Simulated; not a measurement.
Bulk crystal (ScAl) after relaxation:

```
CELL_PARAMETERS angstrom
3.37910 0.00000 0.00000
0.00000 3.37910 0.00000
0.00000 0.00000 3.37910
ATOMIC_POSITIONS crystal
Sc 0.50000 0.50000 0.50000
Al 0.00000 0.00000 0.00000
```

Miller indices refer to the conventional cell of Pm-3m (No. 221), a = 3.379 Å, b = 3.379 Å, c = 3.379 Å, α = 90.00°, β = 90.00°, γ = 90.00°.

The (110) slab of 5 planes, 9.6 Å thick with 15 Å of vacuum as cut; outer planes ScAl (top) and ScAl (bottom).

These are results of DFT PBE, scalar-relativistic, plane waves, PAW, not measurements. Settings: cutoff 420 eV, Γ-centred mesh 10×7×1 on the computed 10-atom cell, Gaussian smearing of 0.10 eV; no spin polarisation. The cell repeats along c with a dipole correction in the vacuum.

Results for the relaxed slab:

| Quantity | Value |
| --- | --- |
| Surface energy (mean of both faces) | 1.31 J/m² |
| Work function | 3.78 eV |

Relaxation lowers the energy by 0.024 J/m² a face; the largest move is 0.121 Å.

| plane (bottom to top) | atoms | spacing to next, bulk (Å) | relaxed (Å) | change (%) | rumpling (Å) |
| --- | --- | --- | --- | --- | --- |
| 1 | ScAl | 2.389 | 2.419 | +1.2 | 0.151 |
| 2 | ScAl | 2.389 | 2.405 | +0.7 | 0.154 |
| 3 | ScAl | 2.389 | 2.405 | +0.7 | 0.000 |
| 4 | ScAl | 2.389 | 2.419 | +1.2 | 0.154 |
| 5 | ScAl |  |  |  | 0.151 |

Wall-clock times, where recorded: PBE cell relaxation (2 atoms), 4.8 s on 2 threads of AMD EPYC 7R43 (Zen 3); PBE single point (2 runs, 2 to 10 atoms), 4.5 s to 1.8 min each on one thread of Arm Neoverse N1; PBE relaxation (10 atoms), 6 min on one thread of Arm Neoverse N1. The times give a sense of scale, and aren't a controlled comparison. The hosts were shared, so the times are rough. The program was a development build.
